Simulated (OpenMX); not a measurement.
# Pb (Fd-3m) in OpenMX: further runs

One crystal, Pb, is run at these levels: PBE; tasks: single point.

Program: OpenMX 3.8.5. These are calculated values, not measurements. Logs are shortened: lines on timing, memory, paths and dates and some standing lists are left out, and cuts for length are marked.

## (1) The crystal as given

It takes space group Fd-3m (No. 227, cubic). The conventional cell has a = 6.878 Å, b = 6.878 Å, c = 6.878 Å, α = 90.00°, β = 90.00°, γ = 90.00°. Pb (site symmetry -43m) has 4 Pb at 2.98 Å as nearest neighbours.

This isn't the form of Pb at room conditions, which is fcc.

## (2) Single point, PBE

File Pb.dat:

```
System.CurrrentDirectory             ./
System.Name                          Pb
DATA.PATH                            ./DFT_DATA13
level.of.stdout                      1
level.of.fileout                     1
Species.Number                       1
<Definition.of.Atomic.Species
  Pb  Pb8.0-s3p2d2f1         Pb_PBE13
Definition.of.Atomic.Species>

Atoms.Number                         2
Atoms.SpeciesAndCoordinates.Unit     FRAC
<Atoms.SpeciesAndCoordinates
    1  Pb    0.2500000000    0.2500000000    0.2500000000   7.000  7.000
    2  Pb    0.0000000000    0.0000000000    0.0000000000   7.000  7.000
Atoms.SpeciesAndCoordinates>

Atoms.UnitVectors.Unit               Ang
<Atoms.UnitVectors
     0.0000000000    3.4390000555    3.4390000555
     3.4390000555    0.0000000000    3.4390000555
     3.4390000555    3.4390000555    0.0000000000
Atoms.UnitVectors>

scf.XcType                           GGA-PBE
scf.SpinPolarization                 off
scf.ElectronicTemperature            580.226
scf.energycutoff                     500.0
scf.maxIter                          100
scf.EigenvalueSolver                 band
scf.Kgrid                            5 5 5
scf.Mixing.Type                      rmm-diisk
scf.Init.Mixing.Weight               0.05
scf.Min.Mixing.Weight                0.001
scf.Max.Mixing.Weight                0.3
scf.Mixing.History                   25
scf.Mixing.StartPulay                8
scf.criterion                        1.0e-8
scf.stress.tensor                    on
MD.Type                              nomd
```

Potentials or basis: OpenMX 2013 PBE set, Pb8.0-s3p2d2f1, grid cutoff 500 Ry.

Launch:

```console
$ openmx Pb.dat -nt 1 > Pb.std
```

Pb.out:

```text
Required cutoff energy (Ryd) for 3D-grids = 500.0000
      Used cutoff energy (Ryd) for 3D-grids = 511.0772, 511.0772, 511.0772
  Num. of grids of a-, b-, and c-axes = 54, 54, 54

  Num.Grid1.    54
  Num.Grid2.    54
  Num.Grid3.    54

  Cell_Volume =    548.937691341862 (Bohr^3)
  GridVol     =      0.003486115502 (Bohr^3)
  Cell vectors (bohr) of the grid cell (gtv)
    gtv_a =  0.000000000000,  0.120347551474,  0.120347551474
    gtv_b =  0.120347551474,  0.000000000000,  0.120347551474
    gtv_c =  0.120347551474,  0.120347551474,  0.000000000000
    |gtv_a| =  0.170197139493
    |gtv_b| =  0.170197139493
    |gtv_c| =  0.170197139493

***********************************************************

***********************************************************
                  SCF history at MD= 1
***********************************************************

   SCF=   1  NormRD=  1.000000000000  Uele= -17.544470424380
   SCF=   2  NormRD=  0.550660387014  Uele= -17.586406082314
   SCF=   3  NormRD=  0.501642761054  Uele= -17.638027830736
   SCF=   4  NormRD=  0.316647679132  Uele= -17.831635868807
   SCF=   5  NormRD=  0.202490012371  Uele= -17.941950730155
   SCF=   6  NormRD=  0.131100566881  Uele= -18.004457185052
   SCF=   7  NormRD=  0.085896336231  Uele= -18.039537548074
   SCF=   8  NormRD=  0.056920471538  Uele= -18.058947031526
   SCF=   9  NormRD=  0.003738504500  Uele= -18.081230476636
   SCF=  10  NormRD=  0.000432789423  Uele= -18.078614786759
   SCF=  11  NormRD=  0.000020283964  Uele= -18.078504475737
   SCF=  12  NormRD=  0.000011516533  Uele= -18.078495125540
   SCF=  13  NormRD=  0.000001337798  Uele= -18.078495393652
   SCF=  14  NormRD=  0.000000063546  Uele= -18.078495821716
   SCF=  15  NormRD=  0.000000005659  Uele= -18.078495828290

***********************************************************
        Total energy (Hartree) at MD = 1
***********************************************************

  Uele.        -18.078495828290

  Ukin.         70.668249102797
  UH0.       -1271.478093802588
  UH1.           0.005791304550
  Una.         -44.151972470938
  Unl.         -22.185661846106
  Uxc0.        -14.010425822845
  Uxc1.        -14.010425822845
  Ucore.      1165.494992847100
  Uhub.          0.000000000000
  Ucs.           0.000000000000
  Uzs.           0.000000000000
[... 146 lines left out ...]
  px          1   -0.004311270 -0.004311270  -0.008622541   0.000000000
  py          1   -0.004311168 -0.004311168  -0.008622336   0.000000000
  pz          1   -0.004311265 -0.004311265  -0.008622530   0.000000000
   sum over m     -0.012933704 -0.012933704  -0.025867407   0.000000000
   sum over m+mul  1.090306750  1.090306750   2.180613501   0.000000000
  d3z^2-r^2   0    0.998538840  0.998538840   1.997077681   0.000000000
  dx^2-y^2    0    0.998538837  0.998538837   1.997077674   0.000000000
  dxy         0    0.997165460  0.997165460   1.994330920   0.000000000
  dxz         0    0.997165465  0.997165465   1.994330931   0.000000000
  dyz         0    0.997165456  0.997165456   1.994330911   0.000000000
   sum over m      4.988574058  4.988574058   9.977148117   0.000000000
  d3z^2-r^2   1    0.002211118  0.002211118   0.004422236   0.000000000
  dx^2-y^2    1    0.002211120  0.002211120   0.004422241   0.000000000
  dxy         1    0.009712046  0.009712046   0.019424091   0.000000000
  dxz         1    0.009712017  0.009712017   0.019424033   0.000000000
  dyz         1    0.009712024  0.009712024   0.019424047   0.000000000
   sum over m      0.033558324  0.033558324   0.067116648   0.000000000
   sum over m+mul  5.022132383  5.022132383  10.044264765   0.000000000
  f5z^2-3r^2  0    0.000297514  0.000297514   0.000595028   0.000000000
  f5xz^2-xr^2 0   -0.000727613 -0.000727613  -0.001455226   0.000000000
  f5yz^2-yr^2 0   -0.000727611 -0.000727611  -0.001455223   0.000000000
  fzx^2-zy^2  0   -0.001342693 -0.001342693  -0.002685387   0.000000000
  fxyz        0    0.000844236  0.000844236   0.001688471   0.000000000
  fx^3-3*xy^2 0   -0.000317563 -0.000317563  -0.000635126   0.000000000
  f3yx^2-y^3  0   -0.000317559 -0.000317559  -0.000635118   0.000000000
   sum over m     -0.002291290 -0.002291290  -0.004582580   0.000000000
   sum over m+mul -0.002291290 -0.002291290  -0.004582580   0.000000000

    2   Pb          Up spin      Down spin     Sum           Diff
            multiple
  s           0    0.892080794  0.892080794   1.784161588   0.000000000
   sum over m      0.892080794  0.892080794   1.784161588   0.000000000
  s           1   -0.002659574 -0.002659574  -0.005319149   0.000000000
   sum over m     -0.002659574 -0.002659574  -0.005319149   0.000000000
  s           2    0.000440570  0.000440570   0.000881140   0.000000000
   sum over m      0.000440570  0.000440570   0.000881140   0.000000000
   sum over m+mul  0.889861790  0.889861790   1.779723579   0.000000000
  px          0    0.367739136  0.367739136   0.735478273   0.000000000
  py          0    0.367740266  0.367740266   0.735480531   0.000000000
  pz          0    0.367739084  0.367739084   0.735478168   0.000000000
   sum over m      1.103218486  1.103218486   2.206436972   0.000000000
  px          1   -0.004308741 -0.004308741  -0.008617483   0.000000000
  py          1   -0.004308639 -0.004308639  -0.008617278   0.000000000
  pz          1   -0.004308736 -0.004308736  -0.008617472   0.000000000
   sum over m     -0.012926116 -0.012926116  -0.025852232   0.000000000
   sum over m+mul  1.090292370  1.090292370   2.180584740   0.000000000
  d3z^2-r^2   0    0.998538730  0.998538730   1.997077459   0.000000000
  dx^2-y^2    0    0.998538729  0.998538729   1.997077458   0.000000000
  dxy         0    0.997165002  0.997165002   1.994330003   0.000000000
  dxz         0    0.997165007  0.997165007   1.994330015   0.000000000
  dyz         0    0.997164998  0.997164998   1.994329995   0.000000000
   sum over m      4.988572465  4.988572465   9.977144931   0.000000000
  d3z^2-r^2   1    0.002219043  0.002219043   0.004438086   0.000000000
  dx^2-y^2    1    0.002219047  0.002219047   0.004438094   0.000000000
  dxy         1    0.009713503  0.009713503   0.019427006   0.000000000
  dxz         1    0.009713473  0.009713473   0.019426947   0.000000000
  dyz         1    0.009713481  0.009713481   0.019426961   0.000000000
   sum over m      0.033578547  0.033578547   0.067157094   0.000000000
   sum over m+mul  5.022151012  5.022151012  10.044302025   0.000000000
  f5z^2-3r^2  0    0.000297512  0.000297512   0.000595023   0.000000000
  f5xz^2-xr^2 0   -0.000727684 -0.000727684  -0.001455369   0.000000000
  f5yz^2-yr^2 0   -0.000727683 -0.000727683  -0.001455366   0.000000000
  fzx^2-zy^2  0   -0.001342806 -0.001342806  -0.002685613   0.000000000
  fxyz        0    0.000844203  0.000844203   0.001688405   0.000000000
  fx^3-3*xy^2 0   -0.000317606 -0.000317606  -0.000635213   0.000000000
  f3yx^2-y^3  0   -0.000317602 -0.000317602  -0.000635205   0.000000000
   sum over m     -0.002291668 -0.002291668  -0.004583337   0.000000000
   sum over m+mul -0.002291668 -0.002291668  -0.004583337   0.000000000

***********************************************************
       xyz-coordinates (Ang) and forces (Hartree/Bohr)
***********************************************************

<coordinates.forces
  2
    1    Pb     1.71950   1.71950   1.71950   0.000219967703  0.000219991393  0.000219900873
    2    Pb     0.00000   0.00000   0.00000  -0.000219946547 -0.000219970235 -0.000219879716
coordinates.forces>

***********************************************************
       Fractional coordinates of the final structure
***********************************************************

     1     Pb     0.25000000000000   0.25000000000000   0.25000000000000
     2     Pb     0.00000000000000   0.00000000000000   0.00000000000000
```

Run time: 2.7 min. Hardware: 1 thread of Intel Xeon 6975P-C (Granite Rapids), shared host; peak memory 1.4 GiB.

What came out:

```
Free energy            : -3528.4470 eV
Pressure               : 3.3 GPa
Band gap on the k mesh : none (metal or under the smearing width)
```

Caveat: the basis has few d functions beyond the semicore shells, which can make volumes several per cent too large; the basis of atomic orbitals isn't converged, which shifts pressures, moduli and gaps. The run has no spin-orbit coupling, so splittings on Pb are missing.

## (3) Single point, PBE

This run uses another cell than the first one, of 42.32 Å³/atom, 1.040 times its volume.

Pb.dat: that of step 2 with these lines changed.

```diff
@@ -19,5 +19,5 @@
 <Atoms.UnitVectors
-     0.0000000000    3.4390000555    3.4390000555
-     3.4390000555    0.0000000000    3.4390000555
-     3.4390000555    3.4390000555    0.0000000000
+     0.0000000000    3.5077800566    3.4390000555
+     3.5077800566    0.0000000000    3.4390000555
+     3.5077800566    3.5077800566    0.0000000000
 Atoms.UnitVectors>
```

Potentials or basis: OpenMX 2013 PBE set, Pb8.0-s3p2d2f1, grid cutoff 500 Ry.

Launch:

```console
$ openmx Pb.dat -nt 1 > Pb.std
```

Wall time 2 min (1 thread of Intel Xeon 6975P-C (Granite Rapids), shared host); peak memory 1.2 GiB.

Results (log left out):

```yaml
Free_energy: -3528.5006 eV
Pressure: 1.9 GPa
Largest_force: 0.019 eV/Å
Band_gap_on_the_k_mesh: none (metal or under the smearing width)
```

Forces in eV/Å, atoms in the order of the input:
```
Pb   0.010  0.010  0.011
Pb  -0.010 -0.010 -0.011
```

Levels at points of the mesh, in eV from the Fermi level:
```tsv
k point	band 10	band 11	band 12	band 13	band 14	band 15	band 16	band 17	band 18	band 19
(0.00, 0.00, 0.00)	-16.28	-10.72	-3.85	0.49	0.49	0.61	2.52	2.60	2.60	8.52
```

Caveat: the basis has few d functions beyond the semicore shells, which can make volumes several per cent too large; the basis of atomic orbitals isn't converged, which shifts pressures, moduli and gaps.

## (4) Single point, PBE

This run uses another cell than the first one, of 43.99 Å³/atom, 1.082 times its volume.

Pb.dat: that of step 3 with these lines changed.

```diff
@@ -19,5 +19,5 @@
 <Atoms.UnitVectors
-     0.0000000000    3.5077800566    3.4390000555
-     3.5077800566    0.0000000000    3.4390000555
-     3.5077800566    3.5077800566    0.0000000000
+     0.0000000000    3.5765600577    3.4390000555
+     3.5765600577    0.0000000000    3.4390000555
+     3.5765600577    3.5765600577    0.0000000000
 Atoms.UnitVectors>
```

Launch:

```console
$ openmx Pb.dat -nt 1 > Pb.std
```

Wall time 1.9 min (1 thread of Intel Xeon 6975P-C (Granite Rapids), shared host); peak memory 1.1 GiB.

Results (log left out):

```
Free energy            : -3528.5284 eV
Pressure               : 0.8 GPa
Largest force          : 0.018 eV/Å
Band gap on the k mesh : none (metal or under the smearing width)
```

Forces on the atoms (eV/Å):
```
Pb   0.010  0.010  0.011
Pb  -0.010 -0.010 -0.011
```

Levels at points of the mesh, in eV from the Fermi level:
| k point | band 12 | band 13 | band 14 | band 15 | band 16 | band 17 |
| --- | --- | --- | --- | --- | --- | --- |
| (0.00, 0.00, 0.00) | -4.06 | 0.45 | 0.45 | 0.68 | 2.44 | 2.61 |

Caveat: the basis has few d functions beyond the semicore shells, which can make volumes several per cent too large; the basis of atomic orbitals isn't converged, which shifts pressures, moduli and gaps. The run has no spin-orbit coupling, so splittings on Pb are missing.

## (5) The runs side by side

```csv
cell,gap on the mesh (eV),pressure (GPa),largest force (eV/Å)
"Fd-3m, 40.67 Å³/atom",none,3.3,-
"I4_1/amd, 42.32 Å³/atom",none,1.9,0.02
"I4_1/amd, 43.99 Å³/atom",none,0.8,0.02
```

Alike in all rows: task single point; level PBE; potentials or basis OpenMX 2013 PBE set, Pb8.0-s3p2d2f1, grid cutoff 500 Ry; no spin polarisation; k mesh 5 × 5 × 5; smearing fermi-dirac 0.05 eV.

Caveats: the basis has few d functions beyond the semicore shells, which can make volumes several per cent too large; the basis of atomic orbitals isn't converged, which shifts pressures, moduli and gaps.

Total energies depend on the potentials used, so only differences within one code and one set of settings carry meaning.
